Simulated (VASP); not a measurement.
Write the native input for VASP 6.6.1 that does the following.

```yaml
Task: single point
Functional: PBE
Potentials_or_basis: VASP PAW PBE potentials, release 64 (Mo_sv, P)
Cutoff: 520 eV
k_mesh: 12 × 12 × 8
Occupations: gaussian, width 0.1 eV
Spin: no spin polarisation
Dipole_correction: no
Further_INCAR_settings: ALGO = Fast; EDIFF = 1e-07; NBANDS = 33
```

The structure of MoP2 lies in POSCAR:

```
MoP2
1.0
    1.5807445988     -5.6123842693      0.0000000000
    1.5807445988      5.6123842693      0.0000000000
    0.0000000000      0.0000000000      5.0074478339
Mo P
2 4
Direct
    0.9066659493      0.0933340507      0.4983799544
    0.0933340507      0.9066659493      0.9983799544
    0.5694043857      0.4305956143      0.3800141996
    0.4305956143      0.5694043857      0.8800141996
    0.2981364862      0.7018635138      0.1966068560
    0.7018635138      0.2981364862      0.6966068560
```

The cell is a database's computed one.

One way to write it, as run:

INCAR

```
ALGO = Fast
EDIFF = 1E-7
ENCUT = 520
GGA = PE
ISIF = 2
ISMEAR = 0
LASPH = True
LCHARG = False
LREAL = False
LWAVE = False
NBANDS = 33
NELM = 100
PREC = Accurate
SIGMA = 0.1
```

KPOINTS

```
k-points
0
Gamma
  12 12 8
```

Potentials or basis: VASP PAW PBE potentials, release 64 (Mo_sv, P).

Command:

```sh
$ cat potpaw_PBE.64/Mo_sv/POTCAR potpaw_PBE.64/P/POTCAR > POTCAR
$ mpirun -np 1 vasp_std > vasp.out
```

Results of the run:

```json
{
 "Pressure": "0.0 GPa",
 "Largest force": "0.038 eV/Å",
 "Band gap on the k mesh": "none (metal or under the smearing width)"
}
```

Run time: 7.6 min on 1 thread of Intel(R) Xeon(R) 6975P-C (Granite Rapids), on a shared host, peak memory 0.64 GiB.
